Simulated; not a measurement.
# Zr7NbO16: the cost of one run

Program: an electronic-structure code. Level of theory: DFT PBE, scalar-relativistic, plane waves, PAW. These are calculated values, not measurements.

4 further runs of the same task are left out: 4 set aside as unsound or not needed.

### 1 The system as given

The cell holds 24 atoms (NbO16Zr7): a = 6.817 Å, b = 7.376 Å, c = 7.376 Å, α = 90.58°, β = 116.25°, γ = 116.25°.

The coordinates of this cell stand in the input of its own run.

The host was relaxed before at PBE: a = 5.190 Å, b = 5.242 Å, c = 5.378 Å, α = 90.00°, β = 99.68°, γ = 90.00° (conventional cell), 12.019 Å³/atom.

Places, in fractions of the supercell: Nb in place of Zr at (0.210, 0.445, 0.489). The start keeps the symmetry of the ideal site.

Earlier runs gave the host's free energy in this supercell, -42592.271 eV, its gap, 3.65 eV, and ε0 = 22.00.

### 2 Charge 0, atoms relaxed

input.yaml

```yaml
crystal:
  lattice:
    - [-4.2974407752, 0.0, -5.2917550981]
    - [5.189566491, 5.2420801573, -0.0119863926]
    - [5.189566491, -5.2420801573, -0.0119863926]
  atoms:
    - { symbol: Nb, position: [0.2100338411, 0.4452362342, 0.4890297921], spin: 0.125 }
    - { symbol: Zr, position: [0.2100338411, 0.9452362342, 0.9890297921] }
    - { symbol: Zr, position: [0.7100338411, 0.4890297921, 0.9452362342] }
    - { symbol: Zr, position: [0.7100338411, 0.9890297921, 0.4452362342] }
    - { symbol: Zr, position: [0.2899661589, 0.0109702079, 0.5547637658] }
    - { symbol: Zr, position: [0.2899661589, 0.5109702079, 0.0547637658] }
    - { symbol: Zr, position: [0.7899661589, 0.0547637658, 0.0109702079] }
    - { symbol: Zr, position: [0.7899661589, 0.5547637658, 0.5109702079] }
    - { symbol: O, position: [0.1499981709, 0.6943158901, 0.5206663143], spin: 0.125 }
    - { symbol: O, position: [0.1499981709, 0.1943158901, 0.0206663143] }
    - { symbol: O, position: [0.6499981709, 0.0206663143, 0.6943158901] }
    - { symbol: O, position: [0.6499981709, 0.5206663143, 0.1943158901] }
    - { symbol: O, position: [0.9755306549, 0.3906502651, 0.1338962517], spin: 0.125 }
    - { symbol: O, position: [0.9755306549, 0.8906502651, 0.6338962517] }
    - { symbol: O, position: [0.5244693451, 0.3661037483, 0.6093497349], spin: 0.125 }
    - { symbol: O, position: [0.5244693451, 0.8661037483, 0.1093497349] }
    - { symbol: O, position: [0.4755306549, 0.1338962517, 0.8906502651] }
    - { symbol: O, position: [0.4755306549, 0.6338962517, 0.3906502651], spin: 0.125 }
    - { symbol: O, position: [0.0244693451, 0.1093497349, 0.3661037483], spin: 0.125 }
    - { symbol: O, position: [0.0244693451, 0.6093497349, 0.8661037483] }
    - { symbol: O, position: [0.3500018291, 0.4793336857, 0.8056841099], spin: 0.125 }
    - { symbol: O, position: [0.3500018291, 0.9793336857, 0.3056841099] }
    - { symbol: O, position: [0.8500018291, 0.8056841099, 0.9793336857] }
    - { symbol: O, position: [0.8500018291, 0.3056841099, 0.4793336857], spin: 0.125 }
  host:
    lattice:
      - [5.189566491, 0.0, -0.0119863926]
      - [0.0, 5.2420801573, 0.0]
      - [-0.8921257158, 0.0, 5.3037414908]
    atoms:
      - { symbol: Zr, position: [0.7242321852, 0.9562064421, 0.7899661589] }
      - { symbol: Zr, position: [0.7242321852, 0.5437935579, 0.2899661589] }
      - { symbol: Zr, position: [0.2757678148, 0.4562064421, 0.7100338411] }
      - { symbol: Zr, position: [0.2757678148, 0.0437935579, 0.2100338411] }
      - { symbol: O, position: [0.0649840334, 0.1736495758, 0.8500018291] }
      - { symbol: O, position: [0.0649840334, 0.3263504242, 0.3500018291] }
      - { symbol: O, position: [0.5490158619, 0.2567540134, 0.0244693451] }
      - { symbol: O, position: [0.4509841381, 0.7567540134, 0.4755306549] }
      - { symbol: O, position: [0.5490158619, 0.2432459866, 0.5244693451] }
      - { symbol: O, position: [0.4509841381, 0.7432459866, 0.9755306549] }
      - { symbol: O, position: [0.9350159666, 0.6736495758, 0.6499981709] }
      - { symbol: O, position: [0.9350159666, 0.8263504242, 0.1499981709] }
basis:
  ecutwfc: 420
  xc_grid: 2
kpoints:
  mp_grid: { grid: [2, 2, 2], shift: [0.5, 0.5, 0.5] }
hamiltonian:
  xc: pbe
scf:
  occupations: { method: gaussian, width: 0.02 }
  lower_state_search: "off"
output:
  forces: true
  stress: false
  eigenvalues: true
  populations: true
  charged_corrections:
    defect_position: [0.21003384, 0.44523623, 0.48902979]
    epsilon: [[24.6542, 0.0, 1.482], [0.0, 22.8671, 0.0], [1.482, 0.0, 18.4936]]
magnetization:
  spin_polarized: true
relax:
  adjacent_minimum: "off"
  f_tol: 0.03
  max_steps: 40
```

Launch:

```bash
$ dft run input.yaml --threads 8 --pin off --max-ram 16384MiB --backend cpu --events-out ev --progress --plain --runs-dir out
```

**Question.** How long does this run take on 8 threads of Arm Neoverse V1, shared host, and how much memory does it need?

About 49 s, with a peak of 1.5 GiB.
